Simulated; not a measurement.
Input of a run:

Contents of input.yaml:

```yaml
crystal:
  lattice:
    - [1.3834012978, 0.7987071117, 4.5603668681]
    - [-1.3834012978, 0.7987071117, 4.5603668681]
    - [0.0, -1.5974142234, 4.5603668681]
  atoms:
    - { symbol: Pt, position: [0.5, 0.5, 0.5] }
    - { symbol: Pd, position: [0.0, 0.0, 0.0] }
hamiltonian:
  xc: pbesol
  pseudopotentials: { kind: paw }
kpoints:
  mp_grid: { grid: [11, 11, 11] }
  band_path:
    path:
      - [[0.0, 0.0, 0.0], [0.5, 0.0, 0.0], [0.5, 0.1871162414, -0.1871162414]]
      - [[0.8128837586, 0.5, 0.1871162414], [0.5, 0.5, 0.5], [0.0, 0.0, 0.0], [0.3435581207, 0.0, -0.3435581207]]
      - [[0.6564418793, 0.3435581207, 0.0], [0.5, 0.5, 0.0], [0.6564418793, 0.6564418793, 0.1871162414], [0.5, 0.5, 0.5]]
      - [[0.5, 0.0, 0.0], [0.8128837586, 0.3435581207, 0.3435581207]]
    npoints: 14
scf:
  occupations: { method: fermi_dirac, width: 0.05 }
  n_extra_bands: 6
output:
  forces: true
  stress: true
  eigenvalues: true
  fatbands: true
```

Potentials or basis: built-in PAW.

Command:

```bash
$ dft run input.yaml --threads 2 --pin off --max-ram 5632MiB --backend cpu --events-out ev --progress --plain --runs-dir out
```

Task: Predict the band gap on the k mesh.

Result: None (metal or under the smearing width).

Task: What does it give for the pressure?

Result: -5.8 GPa.

Levels at the corners of the path, in eV from the Fermi level:
| point | band 14 | band 15 | band 16 | band 17 | band 18 | band 19 | band 20 | band 21 | band 22 | band 23 |
| --- | --- | --- | --- | --- | --- | --- | --- | --- | --- | --- |
| Γ | -2.98 | -2.98 | -1.35 | -1.35 | 0.03 | 0.03 | 0.18 | 6.42 | 15.04 | 16.01 |
| L | -2.71 | -1.82 | -1.77 | -0.01 | 0.41 | 2.97 | 3.63 | 8.16 | 8.31 | 13.54 |
| B1 | -2.78 | -1.70 | -1.68 | -0.27 | -0.12 | 5.29 | 6.02 | 6.43 | 7.48 | 11.76 |
| B | -2.78 | -1.70 | -1.68 | -0.27 | -0.12 | 5.29 | 6.02 | 6.43 | 7.48 | 11.76 |
| Z | -3.21 | -2.60 | -2.60 | -1.23 | -1.23 | -1.08 | -1.08 | 13.21 | 14.06 | 16.22 |
| Γ | -2.98 | -2.98 | -1.35 | -1.35 | 0.03 | 0.03 | 0.18 | 6.42 | 15.04 | 16.01 |
| X | -2.78 | -1.84 | -1.46 | -0.45 | -0.12 | 5.10 | 5.85 | 6.93 | 8.30 | 10.27 |
| Q | -2.78 | -1.84 | -1.46 | -0.45 | -0.12 | 5.10 | 5.85 | 6.93 | 8.30 | 10.27 |
| F | -0.08 | -0.04 | 0.09 | 0.25 | 0.43 | 0.51 | 2.56 | 6.25 | 10.08 | 12.06 |
| P1 | -1.39 | -0.33 | -0.23 | -0.06 | 0.40 | 1.71 | 2.44 | 6.31 | 10.90 | 12.22 |
| Z | -3.21 | -2.60 | -2.60 | -1.23 | -1.23 | -1.08 | -1.08 | 13.21 | 14.06 | 16.22 |
| L | -2.71 | -1.82 | -1.77 | -0.01 | 0.41 | 2.97 | 3.63 | 8.16 | 8.31 | 13.54 |
| P | -1.39 | -0.33 | -0.23 | -0.06 | 0.40 | 1.71 | 2.44 | 6.31 | 10.90 | 12.22 |

Caveat: spin-orbit coupling is left out, which moves the levels of the heavy elements; the PAW data sets come from PBE, with cores solved anew for the run's functional, which leaves a small shift of forces and pressure.

Run time: the PBEsol band structure behind this (2 atoms in its input) took 4.6 s on 2 threads of Arm Neoverse V2, with a peak memory of 0.36 GiB. The host was shared, so the time is rough. The program was a development build.
